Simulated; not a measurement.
The system is Ti2Ag.

```
CELL_PARAMETERS angstrom
-1.47266 1.47266 5.91196
1.47266 -1.47266 5.91196
1.47266 1.47266 -5.91196
ATOMIC_POSITIONS crystal
Ag 0.00000 0.00000 0.00000
Ti 0.67151 0.67151 0.00000
Ti 0.32849 0.32849 0.00000
```

The cell comes from a database or a generator and needn't be the stable form of this composition.

Below is the output of the program for this cell. Logs are shortened: lines on timing, memory, paths and dates and some standing lists are left out, and cuts for length are marked.

```text
Warning: RAYON_NUM_THREADS=2 ignored (pool sized by the plan → 2); use --threads N
basis.fft_grid_basis auto: the FFT boxes are laid along the combinations [[1, -1, 0], [0, 1, 0], [1, 0, 1]] of the cell's own vectors, 4.165, 6.268 and 2.945 Å long. The dense box has 30×45×20 points. Along the cell's own vectors, as sized, it would have 45×45×45, 3.38 times as many. Of the 16 symmetry operations that the crystal satisfies within crystal.symmetry.tolerance (time reversal apart; of a slab, those that keep its plane) the dense box along the cell's own vectors carries 16, and the one as laid loses 14 of those. basis.fft_grid_basis: typed keeps the cell's own vectors: state it where this run's energies or levels are differenced outside the engine with another run's, or held beside a run that keeps those vectors. Those combinations have planes normal to reciprocal vector 3, as the cell's own vectors have. Each planar average written beside output.write_density, output.write_potential has a row for each plane of the box: 20. The volumetric files lie along those combinations, not along the cell's own vectors: a cube or XSF file states them, and fields.json those of NumPy files.
Engine: dft, x86_64-unknown-linux-gnu
Pseudopotentials: kind: paw
Pseudopotential: Ag, paw, valence charge 19, recommended cutoff 420 eV (normal), Ag.paw
Pseudopotential: Ti, paw, valence charge 12, recommended cutoff 420 eV (normal), Ti.paw
Functional definition: PBE
  parameter kappa = 0.804
  parameter beta = 0.06672455060314922
  exchange = pbe_x(kappa = kappa, mu = beta*pi^2/3)
  correlation = pbe_c(beta = beta)
Crystal: 3 atoms, lattice volume = 51.286 Å³
Basis set: ecut = 420 eV, 999 PW (Γ), FFT grids on a1−a2, a2, a1+a3, exchange–correlation on 60×90×40 points (8 copies of the dense FFT grid, shifted against one another)
Bands: 26, of which v1, the nominal top of the filled ones, is band 22 counted from 1 (21 counted from 0)
Symmetry: 16 space group operations
Space group: I4/mmm (ITA 139), of the structure as read, at distance tolerance 3.7e-5 Å
k-points: 196 of 2197
Non-local potential: Ag, projectors of the file, l = 0: 3, l = 1: 2, l = 2: 2, l = 3: 1
Non-local potential: Ti, projectors of the file, l = 0: 3, l = 1: 2, l = 2: 3, l = 3: 1
PAW form: soft (Blöchl's): semilocal exchange-correlation on the pseudo side does not see the compensation charge
PAW one-centre angular grid: Ag, 590 points (default); XC on 64 Gauss nodes
PAW one-centre angular grid: Ti, 590 points (default); XC on 64 Gauss nodes
Initial density: superposition of atomic densities (neutral atoms: chi_scale 0, normalization atom), corrected by the library's trained network
Initial wavefunctions: pseudopotential atomic-orbital guess
[... 108 lines left out ...]
  E_ewald      = -5055.935666
  E_smearing   = -0.019160  (= −TS)
  E_closure    = 0.000000  (closes the sum)
  Σ components = -12590.098754   (vs F -12590.098754, Δ=0.00e0)
--- Forces (eV/Å), atoms counted from 1 ---
  atom   1  Ag    -0.00000000    -0.00000000     0.00000000
  atom   2  Ti     0.00000000     0.00000000    -0.00016625
  atom   3  Ti     0.00000000     0.00000000     0.00016625
  max |Σ_I F_I| component: 4.51e-17 eV/Å
--- Stress (GPa, compression-positive) ---
       -0.003342      -0.000000      -0.000000
       -0.000000      -0.003342      -0.000000
        0.000000       0.000000       0.001998
  P = ⅓ Tr σ = -0.0016 GPa (-0.016 kbar)
--- Band table (eV; the first three rows and the last of 196) ---
  k-point 0: bands = ["-77.7970", "-42.2614", "-42.1405", "-41.2435", "-41.2160", "-41.2160", "-18.6514", "-18.3804", "-18.3804", "-18.2744", "-18.1935", "-18.1935", "7.7062", "8.7510", "8.9693", "10.2478", "10.2478", "10.7687", "11.5783", "13.0772", "13.1628", "15.0085", "15.3108", "15.9105", "15.9105", "16.9609"]
  k-point 1: bands = ["-77.7965", "-42.2540", "-42.1397", "-41.2432", "-41.2196", "-41.2196", "-18.6458", "-18.4134", "-18.3999", "-18.2515", "-18.2164", "-18.2064", "7.9503", "8.8467", "9.0750", "10.1240", "10.1774", "10.6795", "11.8351", "13.0852", "13.2781", "15.0674", "15.1002", "15.8379", "16.3233", "16.4853"]
  k-point 2: bands = ["-77.7951", "-42.2333", "-42.1374", "-41.2420", "-41.2295", "-41.2295", "-18.6336", "-18.4662", "-18.4537", "-18.2751", "-18.2422", "-18.2260", "8.6334", "9.1302", "9.3386", "9.8660", "9.9935", "10.4500", "12.4662", "13.1283", "13.5702", "14.9990", "15.2219", "15.6976", "16.0658", "16.4817"]
  k-point 195: bands = ["-77.7967", "-42.2596", "-42.1379", "-41.2436", "-41.2199", "-41.2157", "-18.6428", "-18.4127", "-18.3759", "-18.2678", "-18.2102", "-18.1948", "8.3409", "8.7935", "9.3636", "9.5952", "10.2548", "10.3171", "10.7238", "13.3248", "13.5307", "14.9209", "15.6686", "15.7158", "16.3286", "16.8335"]
--- Relaxed structure (6 steps of the walk, 5 accepted, 1 SCFs on fresh bases) ---
  F+E_penalty+E_count = -12590.09875424 eV   max|allowed force component| = 1.662e-4 eV/Å   (the final SCF, on the basis selected at the relaxed cell)
  cell:  # Å, volume = 52.1285 Å³
    - [-1.4708254991267253, 1.4708254991267253, 6.024107709386712]
    - [1.4708254991267253, -1.4708254991267253, 6.024107709386712]
    - [1.4708254991267253, 1.4708254991267253, -6.024107709386712]
  atoms:
    - { symbol: Ag, position: [-1.1614788044954154e-19, -1.1614788044954147e-19, 6.624073781347977e-35] }
    - { symbol: Ti, position: [0.6723062904175765, 0.6723062904175765, -1.363631771354727e-35] }
    - { symbol: Ti, position: [0.3276937095824236, 0.3276937095824236, -4.527931885030465e-35] }
```

Q: Write the input and the command behind it.

A: Relaxation of cell and atoms with PBE, no spin polarisation. The files as run (others can give the same):

input.yaml
```yaml
crystal:
  lattice:
    - [-1.47266412, 1.47266412, 5.91195787]
    - [1.47266412, -1.47266412, 5.91195787]
    - [1.47266412, 1.47266412, -5.91195787]
  atoms:
    - { symbol: Ag, position: [0.0, 0.0, 0.0] }
    - { symbol: Ti, position: [0.67151062, 0.67151062, 0.0] }
    - { symbol: Ti, position: [0.32848938, 0.32848938, 0.0] }
hamiltonian:
  xc: pbe
  pseudopotentials: { kind: paw }
kpoints:
  mp_grid: { grid: [13, 13, 13] }
scf:
  occupations: { method: fermi_dirac, width: 0.05 }
output:
  forces: true
  stress: true
  eigenvalues: true
  write_density: true
  write_potential: true
  elf: true
  volumetric_format: npy
relax:
  f_tol: 0.01
  max_steps: 40
  cell: { stress_tol: 0.05 }
```

Potentials or basis: built-in PAW.
Launch:
```bash
$ dft run input.yaml --threads 2 --pin off --max-ram 5632MiB --backend cpu --events-out ev --progress --plain --runs-dir out
```

Caveat: the plane-wave basis is chosen anew once the cell has moved, so the energies of steps on either side of that aren't comparable.

The PBE cell relaxation behind this (3 atoms in its input) took 2.1 min (wall time) on 2 threads of Intel Xeon at 2.5 GHz (Skylake/Cascade Lake), with a peak memory of 0.56 GiB. The host was shared, so the time is rough. The program was a development build.
